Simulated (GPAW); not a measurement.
Crystal: CrSBr.

```
Br Cr S
1.0
     3.54046    0.00000    0.00000
     0.00000    4.75547    0.00000
     0.00000    0.00000    8.39404
Br Cr S
2 2 2
Direct
  0.50000 0.50000 0.33404
  0.00000 0.00000 0.66596
  0.00000 0.50000 0.12126
  0.50000 0.00000 0.87874
  0.00000 0.00000 0.07050
  0.50000 0.50000 0.92950
```

The cell is a database's computed one.

Program: GPAW 26.7.0. Alike in all runs: spin collinear, ferromagnetic start; cell as given; cutoff (eV) 600; smearing fermi-dirac 0.05 eV.

Question: Order these runs on this cell by their pressure, lowest first.
A. level LDA; potentials or basis the program's PAW data sets (release 1.2.1) made for this functional, pw; k mesh 5 × 4 × 2; band path GXSYGZURTZ,YT,UX,SR; band points 80
B. level PBE; potentials or basis GPAW PAW data sets (gpaw-data 1.2.1), pw; k mesh 8 × 6 × 3
C. level PBEsol; potentials or basis PAW data sets generated in the run's folder for this functional, pw; k mesh 5 × 4 × 2; band path GXSYGZURTZ,YT,UX,SR; band points 80

Answer: A (-5.3 GPa), C (-2.5 GPa), B (0.4 GPa).

Caveats: only a ferromagnetic start was run, and an antiferromagnetic order may lie lower in energy.

Wall-clock times with 6 atoms in the input: PBE single point, 6 min; PBEsol band structure, 15 min; LDA band structure, 15 min. They ran on one thread of Arm Neoverse V1. Each time covers all that its run computed. The hosts were shared with other jobs.
